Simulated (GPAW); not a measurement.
# GeS2 (P1) in GPAW: single point with PBE

Aim: the single point of GeS2 with PBE.

Everything below comes from runs of GPAW 26.7.0. Logs are shortened: lines on timing, memory, paths and dates and some standing lists are left out, and cuts for length are marked. The log counts tension as positive stress, the text compression.

**1. The cell of the first run**

The typed cell holds 6 atoms: a = 3.487 Å, b = 3.487 Å, c = 11.380 Å, α = 90.00°, β = 90.00°, γ = 90.00°.

The cell comes from a database or a generator and needn't be the stable form of this composition.

**2. Single point, PBE (atoms moved at random, drawn with an rms of 0.05 Å)**

The input, run.py:

```python
from ase import Atoms
from ase.dft.bandgap import bandgap
from ase.io import write
from ase.units import GPa
from gpaw import GPAW, PW

atoms = Atoms(['Ge', 'Ge', 'S', 'S', 'S', 'S'],
              cell=[[3.48734955, 0.0, 0.0],
                    [0.0, 3.48734955, 0.0],
                    [0.0, 0.0, 11.38042621]],
              scaled_positions=[[0.494374, 0.501887, -0.001662],
                                [-0.000748, -0.017576, 0.503025],
                                [0.502651, 0.005402, 0.125941],
                                [0.497693, 0.00793, 0.626225],
                                [-0.00618, 0.496433, 0.375953],
                                [-0.005295, 0.512761, 0.877975]],
              pbc=True)

calc = GPAW(mode=PW(600),
            xc='PBE',
            kpts={'size': (8, 8, 3), 'gamma': True},
            occupations={'name': 'fermi-dirac', 'width': 0.05},
            nbands=30,
            convergence={'density': 1e-05, 'energy': 1e-05},
            maxiter=150,
            txt='gpaw.txt')
atoms.calc = calc
energy = atoms.get_potential_energy()
forces = atoms.get_forces()
stress = atoms.get_stress()
calc.write('gs.gpw')
write('result.traj', atoms)
print(f'Energy: {energy:.6f} eV')
print('Forces (eV/A):')
print(forces.round(4))
print('Stress (GPa):', (stress / GPa).round(3))
print('Fermi level:', round(calc.get_fermi_level(), 4), 'eV')
print(f'Gap: {bandgap(calc)[0]:.4f} eV, direct: {bandgap(calc, direct=True)[0]:.4f} eV')
```

Potentials or basis: GPAW PAW data sets (gpaw-data 1.2.1), pw.

The run is started by

```
$ OMP_NUM_THREADS=1 python run.py
```

gpaw.txt:

```text
__  _  _
 | _ |_)|_||  |
 |__||  | ||/\| - 26.7.0

Input parameters:
  mode=PW(ecut=600.0),
  convergence={'density': 1e-05, 'energy': 1e-05},
  kpts=MonkhorstPack(size=(8, 8, 3), gamma=True),
  maxiter=150,
  nbands=30,
  occupations=Occupations(name='fermi-dirac', width=0.05),
  xc=XC(name='PBE')

Diagonalizing LCAO Hamiltonian
Converting LCAO to pw mode
   .--------.
  /|  Ge    |
 * |        |
 | |       S|
 | |        |
 | |        |
 | |        |
 | | S      Ge
 | |        |
 | |        |
 | |       S|
 | |        |
 | |        |
 | |        |
 | .--S-----.
 |/        /
 *--------*

Atoms  # Å, Bohr magnetons
|   | symbol |         x |         y |         z |    initial magnetic moments |
|---|--------|-----------|-----------|-----------|-----------------------------|
| 0 |     Ge |  1.724055 |  1.750255 | -0.018914 | ( 0.0000,  0.0000,  0.0000) |
| 1 |     Ge | -0.002609 | -0.061294 |  5.724639 | ( 0.0000,  0.0000,  0.0000) |
| 2 |      S |  1.752920 |  0.018839 |  1.433262 | ( 0.0000,  0.0000,  0.0000) |
| 3 |      S |  1.735629 |  0.027655 |  7.126707 | ( 0.0000,  0.0000,  0.0000) |
| 4 |      S | -0.021552 |  1.731235 |  4.278505 | ( 0.0000,  0.0000,  0.0000) |
| 5 |      S | -0.018466 |  1.788177 |  9.991730 | ( 0.0000,  0.0000,  0.0000) |

Unit cell  # Å
| periodic |        x |        y |         z |   lengths |    angles |
|----------|----------|----------|-----------|-----------|-----------|
|      yes | 3.487350 | 0.000000 |  0.000000 |  3.487350 | 90.000000 |
|      yes | 0.000000 | 3.487350 |  0.000000 |  3.487350 | 90.000000 |
|      yes | 0.000000 | 0.000000 | 11.380426 | 11.380426 | 90.000000 |

Number of symmetries: 1
Symmetry operations  # r_c * U_cc + t_c -> r_c
|   | kind |            matrix            |
|---|------|------------------------------|
| 0 |  E   |  1, 0, 0,  0, 1, 0,  0, 0, 1 |

BZ-sampling:
  Number of BZ points: 192
  Number of IBZ points: 98

  Monkhorst-Pack size: [8, 8, 3]
  Monkhorst-Pack shift: [0.0625, 0.0625, 0.0]

K-points  # in reciprocal-cell coordinates
|     |                                coordinates |     weight |
|-----|--------------------------------------------|------------|
|   0 | (  0.00000000,   0.00000000,   0.00000000) | 0.00520833 |
|   1 | (  0.00000000,   0.00000000,   0.33333333) | 0.01041667 |
|   2 | (  0.00000000,   0.12500000,  -0.33333333) | 0.01041667 |
|   3 | (  0.00000000,   0.12500000,   0.00000000) | 0.01041667 |
|   4 | (  0.00000000,   0.12500000,   0.33333333) | 0.01041667 |
|   5 | (  0.00000000,   0.25000000,  -0.33333333) | 0.01041667 |
|   6 | (  0.00000000,   0.25000000,   0.00000000) | 0.01041667 |
|   7 | (  0.00000000,   0.25000000,   0.33333333) | 0.01041667 |
|   8 | (  0.00000000,   0.37500000,  -0.33333333) | 0.01041667 |
|   9 | (  0.00000000,   0.37500000,   0.00000000) | 0.01041667 |
| ... |                                            |            |
|  97 | (  0.50000000,   0.50000000,   0.33333333) | 0.01041667 |

Plane wave coefficients: 4658
Cutoff: 600.0 eV

Spin-components: 1 (collinear spins)
Bands:           30
Projectors:      30
Spin-degeneracy: 2
Datatype:        complex128

Density:
  Valence electrons: 32.0
  Components: 1
  Grid points: [20 20 70]
  Charge: 0.0  # |e|

Potential:
  Grid points: [20 20 70]

species:
  Ge:
    name:    Germanium
    Z:       32.0
    valence: 4
    core:    28
    charge:  0.0  # [|e|]
    compensation charges:
      type: gauss
      rc: 0.32  # [Å]
      lmax: 2
    cutoffs:
      filter: 1.77  # [Å]
      core: 3.42  # [Å]
    projectors
    | kind |    occ | energy [eV] | rcut [Å] |
    |------|--------|-------------|----------|
    |   4s |  2.000 |     -11.726 |    1.005 |
    |   4p |  2.000 |      -3.896 |    1.005 |
    |    s |        |      15.485 |    1.005 |
    |    p |        |      23.315 |    1.005 |
    |    d |        |       0.000 |    1.005 |

    Using partial waves for Ge as LCAO basis

  S:
    name:    Sulfur
    Z:       16.0
    valence: 6
    core:    10
    charge:  0.0  # [|e|]
    compensation charges:
      type: gauss
      rc: 0.24  # [Å]
      lmax: 2
    cutoffs:
      filter: 1.77  # [Å]
      core: 1.66  # [Å]
    projectors
    | kind |    occ | energy [eV] | rcut [Å] |
    |------|--------|-------------|----------|
    |   3s |  2.000 |     -17.254 |    0.974 |
    |   3p |  4.000 |      -7.008 |    0.979 |
    |    s |        |       9.957 |    0.974 |
    |    p |        |      20.203 |    0.979 |
    |    d |        |       0.000 |    0.900 |

    Using partial waves for S as LCAO basis

Reference energy: -157625.755295  # eV

eigensolver:
  PPCG
  Converge bands: occupied
  niter=2

density mixing:
  MSR1-Mixer
  Pratt-step length: 0.05
  Maximum mixing coefficient: 0.75
  Old densities: 10
  SVD Regularization: 0.005
  Good broyden scale: 1.0
  Trust region scale: 1.0
  Backstep threshold: 4.0
  History deletion threshold: 6.0
  Fourier metric: weight=20.0, sigma=0.015

occupation numbers:
  Fermi-Dirac:
    width: 0.0500  # eV

poisson solver:
  ecut: 4800.0  # eV

xc functional:
  name: PBE with 2 nearest neighbor stencil

convergence criteria:
- Maximum integral of absolute [dens]ity change: 1e-05 electrons / valence electron
- Maximum [total energy] change in last 3 cyles: 1e-05 eV / valence electron
- Maximum integral of absolute [eigenst]ate change: 4e-08 eV^2 / valence electron
maximum number of iterations: 150

SCF iterations
|iter     | |      energy | eigst |  dens |
|---------|-|-------------|-------|-------|
|iter:   1| |  -27.898084 | -0.05 |       |
|iter:   2| |  -27.742305 | -1.80 | -0.93 |
|iter:   3| |  -27.162274 | -1.53 | -0.96 |
|iter:   4| |  -27.204738 | -2.25 | -1.40 |
|iter:   5| |  -27.063830 | -2.72 | -1.53 |
|iter:   6| |  -27.033751 | -3.49 | -1.82 |
|iter:   7| |  -27.033244 | -4.18 | -2.19 |
|iter:   8| |  -27.033266 | -5.56 | -3.05 |
|iter:   9| |  -27.033266c| -6.35 | -3.53 |
|iter:  10| |  -27.033266c| -7.28 | -3.91 |
|iter:  11| |  -27.033266c| -7.48c| -4.49 |
|iter:  12| |  -27.033266c| -8.18c| -4.97 |
|iter:  13| |  -27.033266c| -8.81c| -5.52c|

Converged in 13 steps
Energy contributions relative to reference atoms: (reference = -157625.755295)

Energy contributions:
  Kinetic:          45.850530
  Coulomb:         -43.272822
  Zero:              0.438105
  External:          0.000000
  Xc:              -30.049077
  Entropy:          -0.000003
  Spinorbit:         0.000000
  ----------------------------
  Free energy:     -27.033267
  Extrapolated:    -27.033266

dipole moment: (33.094080, -11.315421, 36.250324)  # |e|*Ang

Fermi level: 4.612
Eigenvalues  # (at kpt = [0.000, 0.000, 0.000])
| band index |      eig [eV] | occ [0-2] |
|------------|---------------|-----------|
|          0 |       -10.887 |     2.000 |
|        ... |               |           |
|          8 |         0.919 |     2.000 |
|          9 |         1.009 |     2.000 |
|         10 |         1.154 |     2.000 |
|         11 |         2.719 |     2.000 |
|         12 |         3.295 |     2.000 |
|         13 |         3.464 |     2.000 |
[... 8 lines left out ...]
|         22 |         9.686 |     0.000 |
|         23 |        10.166 |     0.000 |
|        ... |               |           |
|         29 |        13.292 |     0.000 |

Gap: 0.942 eV
Transition (v -> c):
  (s=0, k=11, n=15, [0.00, 0.50, 0.00]) -> (s=0, k=0, n=16, [0.00, 0.00, 0.00])
Direct/indirect transitions are different
Direct gap: 1.236 eV
Transition at: (s=0, k=0, n=15, [0.00, 0.00, 0.00])

Forces  # eV/Ang
|        x |        y |        z |
|----------|----------|----------|
|  0.03380 |  0.09594 |  1.09423 |  # Ge   0
| -0.06425 |  0.41791 | -0.52296 |  # Ge   1
| -0.04639 | -0.07677 | -0.24015 |  # S    2
|  0.03909 | -0.06248 |  0.37188 |  # S    3
|  0.02689 | -0.35200 |  0.14783 |  # S    4
|  0.01089 | -0.02263 | -0.85090 |  # S    5

Stress tensor  # eV/Ang^3
|         x |         y |         z |
|-----------|-----------|-----------|
| -0.019357 | -0.000056 |  0.000398 |
| -0.000056 | -0.007346 | -0.002529 |
|  0.000398 | -0.002529 | -0.014511 |

# Writing to gs.gpw (mode='')
```

Run time: 3.3 min. Hardware: 1 thread of Arm Neoverse V2, shared host; peak memory 0.5 GiB.

Results:

```yaml
Free_energy: -27.0333 eV
Pressure: 2.2 GPa
Largest_force: 1.099 eV/Å
Band_gap_on_the_k_mesh: 0.94 eV, indirect (least direct gap 1.24 eV)
```

Forces in eV/Å, atoms in the order of the input:
```
Ge   0.034  0.096  1.094
Ge  -0.064  0.418 -0.523
S   -0.046 -0.077 -0.240
S    0.039 -0.062  0.372
S    0.027 -0.352  0.148
S    0.011 -0.023 -0.851
```

Levels at points of the mesh, in eV from the valence-band top:
```
           k point  band 14  band 15  band 16  band 17  band 18  band 19
(0.00, 0.00, 0.00)    -0.62    -0.47    -0.29     0.94     1.67     1.99
(0.00, 0.50, 0.00)    -1.88    -0.05     0.00     1.41     1.45     4.09
(0.50, 0.00, 0.00)    -1.86    -0.31    -0.22     1.55     1.62     4.25
(0.50, 0.50, 0.00)    -3.03    -1.91    -1.90     1.74     1.82     2.51
```

Caveat: an odd mesh through Γ misses points on the zone boundary, where band edges often lie.
